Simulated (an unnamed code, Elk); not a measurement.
**TePb: density and ELF between two neighbours**

```yaml
crystal:
  lattice:
    - [4.00229, 0.00000, 0.00000]
    - [0.00000, 4.00229, 0.00000]
    - [0.00000, 0.00000, 4.00229]
  atoms:
    - { symbol: Te, position: [0.50000, 0.50000, 0.50000] }
    - { symbol: Pb, position: [0.00000, 0.00000, 0.00000] }
```

Atoms are numbered in the order listed.

The cell is the one relaxed in the Materials Project (mp-20943), not relaxed further here; entries there can be hypothetical.

No spin–orbit coupling, which matters for the heavy atoms here.

Computed with Elk 11.2.3 with local patches, DFT, PBE, all-electron APW+lo, Dirac cores, scalar-relativistic bands.

Sampling and basis: a Γ-centred 7×7×7 k mesh, Fermi–Dirac smearing of 0.0544 eV, R·Kmax = 8 on the mean sphere radius, lmax = 10, no spin polarisation; the unnamed code's LAPW agrees with Elk's plain run of this crystal in finding no gap (where the two part, Elk's levels and gaps are left out).

The line runs from the nucleus of Te1 to its nearest neighbour, Pb2 or a periodic image of it, 3.466 Å away.

Sphere radii: Te 2.60, Pb 2.80 bohr.

The ELF can kink where the line crosses a sphere's surface.

Rows next to the minimum are withheld:

| x (Å) | density (e/Å³) | ELF |
| --- | --- | --- |
| 0.117 | 765 | 0.61 |
| 0.235 | 75.8 | 0.25 |
| 0.352 | 31.7 | 0.64 |
| 0.470 | 15.5 | 0.75 |
| 0.587 | 6.03 | 0.55 |
| 0.705 | 2.46 | 0.32 |
| 0.822 | 1.23 | 0.26 |
| 0.940 | 0.761 | 0.34 |
| 1.057 | 0.528 | 0.49 |
| 1.175 | 0.386 | 0.62 |
| 1.292 | 0.289 | 0.66 |
| 2.350 | 0.436 | 0.32 |
| 2.467 | 0.73 | 0.35 |
| 2.585 | 1.33 | 0.40 |
| 2.702 | 2.61 | 0.49 |
| 2.820 | 5.49 | 0.61 |
| 2.937 | 11.6 | 0.65 |
| 3.055 | 24 | 0.43 |
| 3.172 | 83.2 | 0.43 |
| 3.290 | 466 | 0.64 |

(1) Where is the density lowest on the line, and how low?

Results:

(1) 0.13 e/Å³, about 1.82 Å from Te1, where the ELF is 0.22.

Wall times with 2 atoms in the input: unnamed code, 32 s on one thread of Arm Neoverse V2. Some hosts were shared with other jobs. The unnamed code was a development build.
